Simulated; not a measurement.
The system is GaP.

```xyz
4
Lattice="1.9430 1.1218 6.4308 -1.9430 1.1218 6.4308 0.0000 -2.2436 6.4308" Properties=species:S:1:pos:R:3 pbc="T T T"
Ga    0.0000    0.0000   10.8930
Ga    0.0000    0.0000    8.3994
P     0.0000    0.0000   18.1853
P     0.0000    0.0000    1.1072
```

Measurements of this composition are mostly on another form, of space group No. 216.

```yaml
Program: an electronic-structure code
Task: single point
Functional: PBE
Potentials_or_basis: built-in PAW
Cutoff: "420 eV (not typed: the program's choice for these potentials)"
k_mesh: 8 × 8 × 8
Occupations: fermi-dirac, width 0.05 eV
Spin: no spin polarisation
```

On this cell: pressure 0.0 GPa; largest force 0.053 eV/Å; band gap on the k mesh 0.83 eV, indirect (least direct gap 1.13 eV).

The same run follows on a disturbed copy (atoms moved at random, drawn with an rms of 0.05 Å):

```xyz
4
Lattice="1.9430 1.1218 6.4308 -1.9430 1.1218 6.4308 0.0000 -2.2436 6.4308" Properties=species:S:1:pos:R:3 pbc="T T T"
Ga   -0.0335   -0.0294   10.8917
Ga   -0.0103   -0.0520    8.3274
P    -0.0271    0.0176   18.1531
P    -0.0143   -0.0074    1.1154
```

**Question.** What does the disturbed cell give?

**Answer.** The energy moves by +14.2 meV/atom; pressure 0.2 GPa; largest force 0.911 eV/Å; band gap on the k mesh 0.83 eV, indirect (least direct gap 0.99 eV).

Forces on the atoms (eV/Å):
```
Ga   0.068  0.359 -0.537
Ga  -0.042  0.423  0.806
P   -0.050 -0.391  0.356
P    0.024 -0.391 -0.625
```

Stress tensor (GPa, compression positive):
```
 0.89  0.09 -0.09
 0.09  0.98  0.10
-0.09  0.10 -1.31
```

A k mesh can miss the band edges.

Of two timed runs behind this (PBE single point; inputs of 4 atoms), the shorter needed 2.1 s of wall time and the longer 13 s, on 2 threads of AMD EPYC 9R14 (Zen 4). Launch command: `dft run input.yaml --threads 2 --pin off --max-ram 5120MiB --backend cpu --events-out ev --progress --plain --runs-dir out`. The hosts were shared, so the times are rough. The program was a development build.
